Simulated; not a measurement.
## TlBr: single point with PBEsol

Crystal: TlBr.

```
Tl Br
1.0
     3.98000    0.00000    0.00000
     0.00000    3.98000    0.00000
     0.00000    0.00000    3.98000
Tl Br
1 1
Direct
  0.00000 0.00000 0.00000
  0.50000 0.50000 0.50000
```

| Item | Value |
| --- | --- |
| Program | unnamed code |
| Task | single point |
| Functional | PBEsol |
| Potentials or basis | all-electron PAW datasets made for the crystal |
| Cutoff | 240 eV (chosen from the basis error) |
| k mesh | 6 × 6 × 6 |
| Occupations | fermi-dirac, width 0.05 eV |
| Spin | no spin polarisation |

The pressure is -1.2 GPa and the band gap on the k mesh is 1.73 eV, direct.

Levels at points of the mesh, in eV from the valence-band top:
```tsv
k point	band 8	band 9	band 10	band 11	band 12
(0.00, 0.00, 0.00)	-1.32	-1.32	-1.32	6.86	6.86
(0.00, 0.00, -0.50)	-0.81	-0.81	0.00	1.73	5.69
(0.00, -0.50, -0.50)	-2.98	-2.98	-0.72	4.80	4.80
(-0.50, -0.50, -0.50)	-1.95	-1.95	-1.95	2.03	2.03
```

It took 4.1 s on 2 threads of Intel(R) Xeon(R) Processor @ 2.50GHz (Skylake/Cascade Lake) (shared host), peak memory 0.4 GiB.

Caveat: spin-orbit coupling is left out, which as a rule narrows the gap of such compounds by several tenths of an eV. A k mesh can miss the band edges.
